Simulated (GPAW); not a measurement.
Runs of GPAW 26.7.0 on BeTe. The structure is cubic, space group F-43m (No. 216). Conventional cell: a = 5.540 Å, b = 5.540 Å, c = 5.540 Å, α = 90.00°, β = 90.00°, γ = 90.00°. Te (site symmetry -43m) has 4 Be at 2.40 Å as nearest neighbours. Be (site symmetry -43m) has 4 Te at 2.40 Å as nearest neighbours. 

```tsv
task	level	potentials or basis	spin	cell	k mesh	optimizer	fmax	max steps	convergence	band path	gap on the mesh (eV)	pressure (GPa)	relaxed volume (Å³/atom)
relaxation of cell and atoms	RPBE	the program's PAW data sets (release 1.2.1) made for this functional, pw	off	relaxed	8 × 8 × 8	LBFGS	0.02 eV/Å	60	density=1e-05 forces=0.0001	-	(b)	0.0	(c)
band structure	PBEsol	PAW data sets generated in the run's folder for this functional, pw	off	as given	8 × 8 × 8	-	-	-	-	GXWKGLUWLK,UX	1.75	2.1	-
band structure	r2SCAN	GPAW PAW data sets (gpaw-data 1.2.1), pw	SOC, no magnetisation	as given	6 × 6 × 6	-	-	-	-	GXWKGLUWLK,UX	1.88	4.4	-
relaxation of cell and atoms	PBEsol	PAW data sets generated in the run's folder for this functional, pw	off	relaxed	8 × 8 × 8	FIRE	0.02 eV/Å	100	density=1e-05 forces=0.0001	-	1.84	-0.1	22.00
band structure	LDA	the program's PAW data sets (release 1.2.1) made for this functional, pw	off	as given	8 × 8 × 8	-	-	-	-	GXWKGLUWLK,UX	1.77	(a)	-
```

Alike in all rows: cutoff (eV) 800; smearing fermi-dirac 0.05 eV.

Task: Fill in the values left out.

Result: (a) 0.6; (b) 2.19; (c) 23.39.

Caveats: spin-orbit coupling is left out, which moves the levels of the heavy elements (some runs); the real-space grid changes only in steps as the cell moves (some runs); the volume moved by +10 % from the deposited cell, more than functionals usually miss (some runs); spin-orbit coupling was added after a scalar SCF, so levels and gaps hold it while energy, forces, pressure and moments don't (some runs); this program's spin-orbit splittings come out too wide for heavy elements (some runs); the PAW data sets were made with another functional, which shifts forces and pressure a little (some runs).

A k mesh can miss the band edges, and rows without SOC leave out spin-orbit coupling on Te.

Runs at the PBE level aren't shown here.

Wall times with 2 atoms in the input: LDA band structure, 97 s; PBEsol band structure, 1.7 min; RPBE cell relaxation, 1.8 min; PBEsol cell relaxation, 2.2 min; r2SCAN band structure, 3.3 min. They ran on one thread of AMD EPYC 7571. This isn't a like-for-like benchmark. The hosts were shared with other jobs.
